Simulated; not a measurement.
¹⁷O NMR of the central transition in CaZnGe2O6

Cell: a Materials Project structure (computed, not necessarily an observed phase).

Space group C2/c (No. 15); a = 10.3180, b = 9.1114, c = 5.5130 Å, β = 105.51°.

```
site  Wyckoff  site symmetry       x       y       z
  Ca       4e              2  0.5000  0.1969  0.7500
  Zn       4e              2  0.5000  0.5934  0.7500
  Ge       8f              1  0.7157  0.9019  0.7745
  O9       8f              1  0.6415  0.0299  0.5163
 O13       8f              1  0.6362  0.2606  0.1548
 O17       8f              1  0.8915  0.9073  0.8658
```

One atom of each set is listed; the run and its k-mesh use a cell of 20 atoms with edges of 6.88, 6.88, 5.51 Å.

Computed with an electronic-structure code: DFT, r2SCAN, plane waves and PAW, scalar-relativistic, 500 eV cutoff, Γ-centred 4×4×5 k-points, Fermi–Dirac smearing 0.02 eV.

¹⁷O has I = 5/2 and Q = -25.58 mb (Pyykkö 2018); at 14.1 T its Larmor frequency is ν₀ = 81.4 MHz. Only the quadrupole interaction is simulated: positions count from each site's isotropic chemical shift, and J coupling is left out, as are shift anisotropy and dipolar coupling, which fast spinning averages.

(1) Simulate the second-order pattern (fast magic-angle spinning, Gaussian broadening 0.3 kHz) of site O17 (1 Ge at 1.75 Å, 2 Zn at 2.11–2.22 Å; also 1 Ca at 2.39 Å).

Results:

(1) The calculation gives C_Q = -6.29 MHz and η = 0.28, so ν_Q = 0.943 MHz and the centre of gravity lies at -36.7 ppm (-2.99 kHz).

(offset (kHz), height): (-7.737, 0), (-7.542, 1), (-7.346, 4), (-7.150, 7), (-6.954, 8), (-6.759, 8), (-6.563, 8), (-6.367, 8), (-6.171, 9), (-5.976, 9), (-5.780, 9), (-5.584, 9), (-5.388, 13), (-5.193, 27), (-4.997, 40), (-4.801, 46), (-4.606, 54), (-4.410, 71), (-4.214, 91), (-4.018, 83), (-3.823, 69), (-3.627, 63), (-3.431, 60), (-3.235, 58), (-3.040, 58), (-2.844, 58), (-2.648, 60), (-2.452, 62), (-2.257, 67), (-2.061, 74), (-1.865, 90), (-1.670, 100), (-1.474, 85), (-1.278, 70), (-1.082, 63), (-0.887, 57), (-0.691, 46), (-0.495, 19), (-0.299, 2), (-0.104, 0)

At O17 V_zz points along its shortest bond, to Ge (within 5°).

At this cell the r2SCAN pressure is -6 GPa, so with r2SCAN the cell would shrink if it were relaxed. The entry's cell may itself be off. The largest force is 0.4 eV/Å, so the atoms aren't at the calculated equilibrium and relaxing them would move these values.

The run took 2.2 min of wall time (2.2 min of CPU time) and 1.4 GiB at its peak, on 1 thread of Arm Neoverse V2 (aarch64; 8 cores open to the job, memory cap 2.5 GiB, no GPU), a shared host with a load of 0.5 a core.
